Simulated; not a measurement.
PbH$_{6}$CNCl$_{3}$: pressure against volume

PbH$_{6}$CNCl$_{3}$, Pm, a = 5.683 Å, b = 5.632 Å, c = 5.808 Å, β = 91.3°. The structure is a Materials Project entry; whether it is the stable form wasn't checked. The program: PBE+D3(BJ), PAW, 420 eV, Γ-centred 4×4×4 mesh on 12 atoms, Gaussian smearing 0.02 eV; no spin polarisation. Shape and atoms are relaxed at each volume; pressure is positive in compression.

```
V (Å³/atom) P (GPa)
     13.628        ?
     14.092     2.55
     14.557     1.55
     15.022     0.68
     15.486    -0.04
     15.951    -0.64
     16.415    -1.08
     17.035    -1.23
```

**Question.** Take V0 = 15.486 Å³/atom, count pressures from its P0 = -0.04 GPa, fit the third-order Birch–Murnaghan form to the other rows, and predict the missing pressure.

**Answer.** With the Eulerian strain f = ½[(V0/V)^(2/3) − 1] and y = (P − P0)/[3f(1 + 2f)^(5/2)], the form is the line y = B0 + 1.5 B0 (B0′ − 4) f. Rows (f, y): 0.03245, 22.73; 0.02105, 22.71; 0.01024, 22.28; -0.00977, 21.51; -0.01905, 20.05; -0.03079, 15.10. Means f = 0.0006883, y = 20.730; Σ(Δf)² = 0.003004, ΣΔfΔy = 0.3011; the slope is their ratio. y = 20.66 + 100.2 f GPa, so B0 = 20.7 GPa and B0′ = 4 + 2 × (100.2)/(3 × 20.66) = 7.23. At V = 13.628, f = 0.04447, y = 25.116 and P = 4.11 GPa. The run gave 3.69 GPa, so the fit is 0.42 GPa too high, 8.5 % of the span of the series, against an rms of 0.10 GPa on the fitted rows. The row lies outside the fitted range. A fourth-order term fitted to the same rows gives P = 3.31 GPa at this row's volume (the line 4.11, the run 3.69), no gain.

Spin–orbit coupling is left out, which can shift energies with elements as heavy as these.

Cost: 8 runs of about 18 core-minutes in all, on Arm Neoverse V2 (shared hosts).